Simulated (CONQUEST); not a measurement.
# GaSe under changes of volume

One of the cells (24.130 Å³/atom); the others are scaled copies at fixed shape and fractional positions:

```
Se Ga
1.0
     3.74200    0.00000    0.00000
     0.00000    6.48133    0.00000
     0.00000    0.00000   15.91900
Se Ga
8 8
Direct
  0.00000 0.33333 0.60000
  0.50000 0.83333 0.60000
  0.00000 0.66667 0.10000
  0.50000 0.16667 0.10000
  0.00000 0.33333 0.90000
  0.50000 0.83333 0.90000
  0.00000 0.66667 0.40000
  0.50000 0.16667 0.40000
  0.00000 0.33333 0.17700
  0.50000 0.83333 0.17700
  0.00000 0.66667 0.67700
  0.50000 0.16667 0.67700
  0.00000 0.33333 0.32300
  0.50000 0.83333 0.32300
  0.00000 0.66667 0.82300
  0.50000 0.16667 0.82300
```

```yaml
Program: CONQUEST 1.3
Functional: PBEsol
Potentials_or_basis: PseudoDojo NC PBEsol, DZP, grid of 36 × 64 × 160 points
k_mesh: 7 × 4 × 2
Occupations: fermi-dirac, width 0.05 eV
Spin: no spin polarisation
```

```csv
volume (Å³/atom),energy over the lowest point (meV/atom),pressure (GPa),gap on the mesh (eV),largest force (eV/Å)
22.683,26.33,5.3,1.12,1.065
23.165,13.22,3.6,1.15,1.085
23.648,4.72,2.1,1.19,1.089
24.130,0.43,0.7,1.16,1.087
24.613,0.00,-0.5,1.07,1.092
25.096,?,?,?,?
25.578,9.70,-2.6,0.90,1.084
```

What does the run at 25.096 Å³/atom give?

Energy over the lowest point 3.24 meV/atom; pressure -1.7 GPa; gap on the mesh 0.98 eV; largest force 1.090 eV/Å.

Worked out: A Birch-Murnaghan fit of order 3 (a polynomial in V^(-2/3)) to the other rows has its minimum at 24.42 Å³/atom with B0 = V·E''(V) = 62 GPa and B' = 3.1 at fixed shape and positions, which overstates the stiffness. It gives 3.21 meV/atom at 25.096 Å³/atom, against the run's 3.24, and -dE/dV = -1.6 GPa, against -1.7. A parabola through the other rows of the gap, of slope -5.17 eV per unit of ln V there, gives 1.01 eV, against the run's 0.98.

Energies are extrapolated to zero smearing.

Caveats: an odd mesh through Γ misses points on the zone boundary, where band edges often lie; this functional lacks dispersion, which binds the layers, so the pressure and a relaxed spacing across them are unreliable; the basis of atomic orbitals isn't converged, which shifts pressures, moduli and gaps; forces of over 1 eV/Å show positions far from the minimum, so gaps and moduli don't describe the material at rest. Spin-orbit coupling on Ga, Se is left out.

Cost: 7 timed runs behind this (PBEsol equation of state) took 4 to 4.3 min of wall time each (median 4.3 min), on one thread of Intel Xeon 6975P-C (Granite Rapids). Launch command: `OMP_NUM_THREADS=1 Conquest`. The hosts were shared, so the times are rough.
